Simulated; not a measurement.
**LaAgSO (P4/nmm) at 2 levels of theory**

One geometry, relaxed with PBE; plane waves with PAW potentials, scalar-relativistic. No spin polarisation. Gaps are the least over mesh and band path; pressure is positive in compression.

```
La Ag S O
1.0
     4.08933    0.00000    0.00000
     0.00000    4.08933    0.00000
     0.00000    0.00000    9.10033
La Ag S O
2 2 2 2
Direct
  0.00000 0.50000 0.86476
  0.50000 0.00000 0.13524
  0.00000 0.00000 0.50000
  0.50000 0.50000 0.50000
  0.50000 0.00000 0.69238
  0.00000 0.50000 0.30762
  0.50000 0.50000 0.00000
  0.00000 0.00000 0.00000
```

```tsv
level	cutoff (eV)	k mesh	gap (eV)	pressure (GPa)
PBE	420	8×8×4	1.33	0.0
```

Question: What comes out on the same cell with r2SCAN?

Answer:
| level | cutoff (eV) | k mesh | gap (eV) | pressure (GPa) |
| --- | --- | --- | --- | --- |
| r2SCAN | 500 | 8×8×4 | 1.75 | -1.1 |

Spin-orbit coupling matters for the bands of heavy elements and is left out.

The cell was found by a structure search, and a cell as deposited in COD relaxes into it.

Wall-clock times with 8 atoms in the input, where recorded: PBE single point, 2.5 min; PBE cell relaxation (4 runs), 27 s to 3.1 min each; r2SCAN single point, 4.1 min. They ran on one thread of Arm Neoverse V1. Each time covers all that its run computed. The hosts were shared with other jobs. The program was a development build.
